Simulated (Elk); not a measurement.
Nd: equation of state with LDA

The system is Nd.

```
Nd
1.0
    -2.07547    2.07547    2.07547
     2.07547   -2.07547    2.07547
     2.07547    2.07547   -2.07547
Nd
1
Direct
  0.00000 0.00000 0.00000
```

This isn't the form of Nd at room conditions, which is double hcp.

| Item | Value |
| --- | --- |
| Program | Elk 11.2.3 (patched build) |
| Task | equation of state |
| Functional | LDA |
| Potentials or basis | APW+lo converged |
| rgkmax | 10 |
| k mesh | 9 × 9 × 9 |
| Occupations | fermi-dirac, width 0.05 eV |
| Spin | collinear spin, ferromagnetic start |
| Seed fields in the spheres | [3.0] a.u. |

```
Equilibrium volume : outside the volumes run
```

Energy against volume, from the lowest point:
| volume (Å³/atom) | energy (meV/atom) |
| --- | --- |
| 33.615 | 0.00 |
| 34.331 | 24.46 |
| 35.046 | 49.66 |
| 35.761 | 75.32 |
| 36.476 | 101.83 |
| 37.191 | 128.41 |
| 37.907 | 155.41 |

All runs of the series together: 5 min on 4 threads of Arm Neoverse V1 (shared host).

Caveat: no other magnetic states were tried; the magnetic or orbital state may not be the lowest. The state reached can hang on the start; a lower one may exist.
